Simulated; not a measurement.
## Ti on a C site in CO₂

All numbers below come from DFT PBE+D3(BJ), scalar-relativistic, plane waves, PAW. (420 eV cutoff, 2×2×2 k-mesh, Gaussian smearing of 0.01 eV, collinear spin)

Host crystal, relaxed:

```
CELL_PARAMETERS angstrom
2.79557 -2.51334 0.00000
2.79557 2.51334 0.00000
0.00000 0.00000 6.74304
ATOMIC_POSITIONS crystal
C 0.00000 0.00000 0.00000
C 0.50000 0.50000 0.50000
O 0.81328 0.18672 0.89662
O 0.18672 0.81328 0.10338
O 0.68672 0.31328 0.39662
O 0.31328 0.68672 0.60338
```

Supercell of 48 atoms, rows in host cell vectors: 2 -2 0; 2 0 1; 0 -2 1. Atoms relax at the host's cell, keeping the symmetry that the supercell leaves at the site. The cell is small, so energies carry finite-size errors of tenths of an eV. The host's Kohn–Sham gap is 6.53 eV.

Starting moments were lost in some runs.

Defect: Ti on a C site at (0.000, 0.000, 0.000) of the host cell, charge 0.

Problem. Give the relaxed supercell.

Solution.
```
Ti C O
1.0
     0.00000  -10.05336    0.00000
     5.59114   -5.02668    6.74304
    -5.59114   -5.02668    6.74304
Ti C O
1 15 32
Direct
  0.00000 0.00000 0.00000
  0.20270 0.18630 0.82522
  0.50000 0.00000 0.00000
  0.00000 0.50000 0.50000
  0.79730 0.17478 0.81370
  0.50000 0.50000 0.50000
  0.20270 0.82522 0.18630
  0.79730 0.81370 0.17478
  0.72658 0.51965 0.00810
  0.00218 0.74464 0.74464
  0.27342 0.48035 0.99190
  0.72658 0.00810 0.51965
  0.52800 0.73007 0.73007
  0.27342 0.99190 0.48035
  0.99782 0.25536 0.25536
  0.47200 0.26993 0.26993
  0.76133 0.73043 0.15818
  0.98100 0.90262 0.90262
  0.17763 0.78858 0.10444
  0.76133 0.15818 0.73043
  0.46641 0.94440 0.94440
  0.17763 0.10444 0.78858
  0.93742 0.45961 0.45961
  0.44591 0.45484 0.45484
  0.82237 0.21142 0.89556
  0.06258 0.54039 0.54039
  0.23867 0.26957 0.84182
  0.82237 0.89556 0.21142
  0.55409 0.54516 0.54516
  0.23867 0.84182 0.26957
  0.01900 0.09738 0.09738
  0.53359 0.05560 0.05560
  0.87055 0.46314 0.94789
  0.14742 0.69253 0.69253
  0.41818 0.42351 0.93234
  0.87055 0.94789 0.46314
  0.67241 0.68561 0.68561
  0.41818 0.93234 0.42351
  0.14233 0.21145 0.21145
  0.61621 0.22489 0.22489
  0.58182 0.57649 0.06766
  0.85767 0.78855 0.78855
  0.12945 0.53686 0.05211
  0.58182 0.06766 0.57649
  0.38379 0.77511 0.77511
  0.12945 0.05211 0.53686
  0.85258 0.30747 0.30747
  0.32759 0.31439 0.31439
```
Around the defect: 2 O at 1.76 Å, 4 O at 2.28 Å. The run ended with a moment of 0.00 μB, which may not be the ground spin state.

Wall time of the runs with 48 atoms in the input, where recorded: PBE+D3(BJ) single point, 5 s; PBE+D3(BJ) relaxation (3 runs), 2.7 to 7.7 min each. They ran on 4 threads of Intel Xeon 6975P-C (Granite Rapids). Launch command: `dft run input.yaml --threads 4 --pin off --max-ram 6144MiB --backend cpu --events-out ev --progress --plain --runs-dir out`. This isn't a like-for-like benchmark. The machines were shared, so the times are rough. The program was a development build.
